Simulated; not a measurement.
**TaRu: opening a crack plane**

TaRu, Pm-3m, a = 3.140 Å. The structure is a COD entry; whether it is the stable form wasn't checked. The program: PBEsol, PAW, 420 eV, Γ-centred 19×19×7 mesh on 6 atoms, Gaussian smearing 0.15 eV; no spin polarisation. One cut on (100) per cell of 6 atoms is opened rigidly by x, between planes of Ru and Ta that stand 1.57 Å apart; y is the energy per area (9.858 Å², 1 eV/Å² = 16.02 J/m²).

```
x (Å) y (J/m²)
 0.00     0.000
 0.25     0.190
 0.50     0.722
 1.00     2.285
 1.50     3.859
 2.00     5.003
 3.00         ?
 4.50     6.659
 6.00     6.704
```

Problem. Fit the universal binding curve y = W[1 − (1 + x/l) e^(−x/l)] to the other rows, give the peak stress, and predict the missing value.

Solution. Least squares gives W = 6.81 J/m² and l = 0.799 Å. The stress dy/dx peaks at x = l with W/(e l) = 31.4 GPa, for rigid faces. At x = 3.00: x/l = 3.755, y = 6.052 J/m². The run gave 6.179 J/m², so the fit is 0.127 J/m² too low, within twice the rms miss on the fitted rows (0.109 J/m²).

Spin–orbit coupling is left out, which can shift energies with elements as heavy as these.

Cost: 10 runs of about 11 core-minutes in all, on Intel Xeon 6975P-C (Granite Rapids) (shared hosts).